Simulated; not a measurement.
An input for the program (TaC):

Contents of run.py:

```python
import json

import ase.io
import numpy as np
from ase.calculators.calculator import CalculationFailed, Calculator
from ase.stress import full_3x3_to_voigt_6_stress
from ase.units import GPa
from ase.vibrations import Vibrations

import dft as az

class DftCalculator(Calculator):
    implemented_properties = ["energy", "free_energy", "forces", "stress", "magmom"]

    def calculate(self, atoms, properties, system_changes):
        super().calculate(atoms, properties, system_changes)
        structure = atoms.copy()
        structure.set_constraint()
        structure.set_momenta(None)
        structure.set_masses(None)
        outcome = (
            az.Crystal.from_ase(structure)
            .calculation()
            .basis(xc_grid=1)
            .kpoints(7, 7, 7)
            .functional("revpbe", dispersion="d4")
            .pseudopotentials(kind="paw", source="jth")
            .scf(tolerance=2e-10)
            .occupations(method="fixed")
            .forces()
            .stress()
            .run(threads=2)
        )
        if not outcome.report["converged"]:
            raise CalculationFailed("SCF not converged")
        report = outcome.report
        self.results = {
            "free_energy": report["lagrangian_ev"],
            "energy": report["lagrangian_ev"],
            "forces": np.array(report["forces_ev_ang"]),
            "stress": -GPa * full_3x3_to_voigt_6_stress(report["stress_gpa"]),
            "magmom": report["magnetization_mub"],
        }

np.set_printoptions(precision=5, suppress=True, linewidth=110)
atoms = ase.io.read("TaC.xyz")
atoms.calc = DftCalculator()
vib = Vibrations(atoms, delta=0.02)
vib.run()
vib.summary()
f = vib.get_frequencies()
json.dump({"q": [[0, 0, 0]], "cm": [(f.real - f.imag).tolist()]}, open("results.json", "w"))
```

The input TaC.xyz:

```xyz
2
Lattice="0.0000000000 2.3946541580 2.3946541580 2.3946541580 0.0000000000 2.3946541580 2.3946541580 2.3946541580 0.0000000000" Properties=species:S:1:pos:R:3 pbc="T T T"
Ta     0.0000000000      0.0000000000      0.0000000000
C      2.3946541580      2.3946541580      2.3946541580
```

Potentials or basis: JTH PAW.

The run is started by

```console
$ python run.py
```

Problem. Does this run start?

Solution. The run stopped without a result. It printed:

Output:

```text
Traceback (most recent call last):
  File "run.py", line 51, in <module>
  File "run.py", line 33, in calculate
  [frames inside libraries left out]
dft.RefusalError: inconsistent input (scf.occupations.method, magnetization): a σ = 0 step fill (method: fixed, or a smearing width below the step floor) cannot realise an odd electron count (17) without a locked total moment — the per-k integer fill puts the same N_el/2 bands in each spin channel; set magnetization.spin_polarized: true with magnetization.spin_locking.lock_magnetization: hard and an odd magnetization.initial_magnetization (the unpaired electron then fills one channel), or use a smearing method with a finite width, such as fermi_dirac
```

Time and hardware: the revPBE+D4 phonon run behind this lasted 1.5 s of wall time on 2 threads of Arm Neoverse V1. The host was shared, and the program was a development build.
